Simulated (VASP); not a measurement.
A calculation with VASP 6.6.1 of Te2Pd (Merenskyite) (native input, structure from a POSCAR):

File INCAR:

```
SYSTEM = Te2Pd
  PREC = Accurate
  ENCUT = 500
  EDIFF = 1E-6
  ISMEAR = 0
  SIGMA = 0.05
  LREAL = .False.
  LASPH = .True.
  NELM = 100
  ALGO = Normal
  ISIF = 2
  LWAVE = .False.
  LCHARG = .False.
  GGA = PE
```

The input KPOINTS:

```
regular mesh
0
Gamma
  8 8 5
  0 0 0
```

The input POSCAR:

```
Te2Pd
1.0
    4.0365000000      0.0000000000      0.0000000000
   -2.0182500000      3.4957115424      0.0000000000
    0.0000000000      0.0000000000      5.1262000000
Te Pd
2 1
Direct
    0.6666666667      0.3333333333      0.7500000000
    0.3333333333      0.6666666667      0.2500000000
    0.0000000000      0.0000000000      0.0000000000
```

Potentials or basis: VASP PAW PBE potentials, release 64 (Te, Pd).

Launch:

```console
$ cat potpaw_PBE.64/Te/POTCAR potpaw_PBE.64/Pd/POTCAR > POTCAR
$ mpirun -np 1 vasp_std > vasp.out
```

Problem. Write the same calculation in another form: ASE script, structure from a POSCAR.

Solution. As run:

The input run.py:

```python
from ase.calculators.vasp import Vasp
from ase.dft.bandgap import bandgap
from ase.io import read

atoms = read('POSCAR')
calc = Vasp(
    directory='calc',
    xc='pbe',
    pp='PBE',
    setups='minimal',
    prec='Accurate',
    encut=500,
    ediff=1e-06,
    ismear=0,
    sigma=0.05,
    lreal=False,
    lasph=True,
    nelm=100,
    algo='Normal',
    isif=2,
    lwave=False,
    lcharg=False,
    kpts=[8, 8, 5],
    gamma=True,
    nbands=18,
)
atoms.calc = calc

print('energy (eV):', atoms.get_potential_energy())
print('free energy (eV):', atoms.get_potential_energy(force_consistent=True))
print('forces (eV/A):')
print(atoms.get_forces())
print('stress (eV/A^3, Voigt):', atoms.get_stress())
print('Fermi level (eV):', calc.get_fermi_level())
gap, top, bottom = bandgap(calc)
print('band gap (eV):', gap, 'from (spin, k, band)', top, 'to', bottom)
```

Contents of POSCAR:

```
Te2Pd
1.0
    4.0365000000      0.0000000000      0.0000000000
   -2.0182500000      3.4957115424      0.0000000000
    0.0000000000      0.0000000000      5.1262000000
Te Pd
2 1
Direct
    0.6666666667      0.3333333333      0.7500000000
    0.3333333333      0.6666666667      0.2500000000
    0.0000000000      0.0000000000      0.0000000000
```

Potentials or basis: VASP PAW PBE potentials, release 64 (Te, Pd).

The run is started by

```sh
$ python run.py
```

Both were run:

|  | native input, structure from a POSCAR | ASE script, structure from a POSCAR |
| --- | --- | --- |
| Pressure | 6.8 GPa | 6.8 GPa |
| Largest force | 0.940 eV/Å | 0.940 eV/Å |
| Band gap on the k mesh | none (metal or under the smearing width) | none (metal or under the smearing width) |

Keys that steer only the numerical path or the files written may differ.

Caveat: the cell's inner coordinates are idealised or old, which leaves forces on the atoms.

Time and hardware: of two timed runs behind this (PBE single point; inputs of 3 atoms), the shorter needed 19 s of wall time and the longer 24 s, on one MPI rank of Intel Xeon 6975P-C (Granite Rapids). The hosts were shared with other jobs, which can slow a run.
